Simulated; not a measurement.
Crystal: BW2.

```
W B
1.0
    -2.78400    2.78400    2.37200
     2.78400   -2.78400    2.37200
     2.78400    2.78400   -2.37200
W B
4 2
Direct
  0.83080 0.66920 0.50000
  0.33080 0.83080 0.16160
  0.16920 0.33080 0.50000
  0.66920 0.16920 0.83840
  0.75000 0.75000 0.00000
  0.25000 0.25000 0.00000
```

Base run:

| Quantity | Value |
| --- | --- |
| Program | unnamed code |
| Functional | LDA |
| Potentials or basis | built-in PAW |
| Cutoff | 420 eV |
| Density cutoff | 1680 eV |
| k mesh | 5 × 5 × 5 |
| Occupations | fermi-dirac, width 0.05 eV |
| Spin | no spin polarisation |

Its results: band gap on the k mesh none (metal or under the smearing width); pressure -9.2 GPa; largest force 0.118 eV/Å.

**Question.** The run is repeated on the same cell with these changes: functional from LDA to r2SCAN; cutoff from 420 eV to 500 eV; density cutoff from 1680 eV to 2000 eV. What comes out?

**Answer.** Band gap on the k mesh none (metal or under the smearing width); pressure 0.2 GPa; largest force 0.138 eV/Å.

Caveats: the PAW data sets come from PBE, with cores solved anew for the run's functional, which leaves a small shift of forces and pressure.

Not every run made on this cell is shown here.

Wall-clock times with 6 atoms in the input: LDA band structure, 19 s; r2SCAN band structure, 38 s. They ran on 2 threads of Arm Neoverse N1. Launch command: `dft run input.yaml --threads 2 --pin off --max-ram 5632MiB --backend cpu --events-out ev --progress --plain --runs-dir out`. Each time covers all that its run computed. The hosts were shared, and the program was a development build.
